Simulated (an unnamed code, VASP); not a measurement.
This is a calculation of BaS for VASP 6.6.1.

INCAR

```
SYSTEM = BaS
AGGAC    = 1.0          
AGGAX    = 1.0          
ALDAC    = 0.0          
ALDAX    = 1.0          
ALGO     = Normal         ! electronic algorithm
EDIFF    = 1E-6           ! SCF threshold, eV
EDIFFG   = -0.01          ! ionic threshold
ENCUT    = 600            ! plane-wave cutoff, eV
GGA      = B5             ! functional
IBRION   = 2              ! ionic algorithm
ISIF     = 3              ! what is computed and relaxed
ISMEAR   = -1             ! smearing method
LASPH    = .TRUE.         ! aspherical terms in the spheres
LCHARG   = .FALSE.        ! write CHGCAR
LREAL    = .FALSE.        ! projectors in reciprocal space
LWAVE    = .FALSE.        ! write WAVECAR
NELM     = 60             ! most SCF steps
NSW      = 60             ! ionic steps
PREC     = Accurate       ! precision mode
SIGMA    = 0.05           ! smearing width, eV
```

Contents of KPOINTS:

```
k-points
0
G
  7 7 7
  0 0 0
```

File POSCAR:

```
BaS
1.0
    0.0000000000      3.1937500000      3.1937500000
    3.1937500000      0.0000000000      3.1937500000
    3.1937500000      3.1937500000      0.0000000000
Ba S
1 1
Direct
    0.0000000000      0.0000000000      0.0000000000
    0.5000000000      0.5000000000      0.5000000000
```

Potentials or basis: VASP PAW PBE potentials, release 64 (Ba_sv, S).

The run is started by

```console
$ cat potpaw_PBE.64/Ba_sv/POTCAR potpaw_PBE.64/S/POTCAR > POTCAR
$ mpirun -np 1 vasp_std > vasp.out
```

**Question.** Translate it to the unnamed code. Potentials there: unnamed-code PAW.

**Answer.** As run (the cutoff follows the program's own potentials):

The input input.yaml:

```yaml
crystal:
  lattice:
    - [0.0, 3.19375, 3.19375]
    - [3.19375, 0.0, 3.19375]
    - [3.19375, 3.19375, 0.0]
  atoms:
    - { symbol: Ba, position: [0.0, 0.0, 0.0] }
    - { symbol: S, position: [0.5, 0.5, 0.5] }
hamiltonian:
  xc: blyp
  pseudopotentials: { kind: paw }
kpoints:
  mp_grid: { grid: [7, 7, 7] }
scf:
  occupations: { method: fermi_dirac, width: 0.05 }
output:
  forces: true
  stress: true
relax:
  f_tol: 0.01
  max_steps: 40
  cell: { stress_tol: 0.05 }
```

Potentials or basis: unnamed-code PAW.

Run with:

```console
$ dft run input.yaml --threads 2 --pin off --max-ram 5632MiB --backend cpu --events-out ev --progress --plain --runs-dir out
```

Both were run:

|  | VASP | unnamed code | unnamed code less VASP |
| --- | --- | --- | --- |
| relaxed volume (Å³/atom) | 35.35 | 34.90 | -0.449 |
| relaxed cell length with the largest relative difference (Å) | 4.641 | 4.622 | -0.0198 |
| energy change over the relaxation (meV/atom) | -30 | -21 | +9.0 |

Caveats: the PAW data sets were made with another functional, which shifts forces and pressure a little (VASP); the plane-wave basis is chosen anew once the cell has moved, so the energies of steps on either side of that aren't comparable (unnamed code); the PAW data sets come from PBE, with cores solved anew for the run's functional, which leaves a small shift of forces and pressure (unnamed code). Zero-point motion and thermal expansion aren't in these numbers. BLYP gives volumes clearly too large for solids.

How long it took:

- unnamed code: 5.1 s of wall time on 2 threads of an Intel Xeon Platinum 8259CL (Skylake/Cascade Lake), started by `dft run input.yaml --threads 2 --pin off --max-ram 5632MiB --backend cpu --events-out ev --progress --plain --runs-dir out`.

Each run was timed once on a shared host, so it is rough. The unnamed code's time covers its whole relaxation, of 5 steps. The unnamed code was a development build. These times show the scale of the cost.
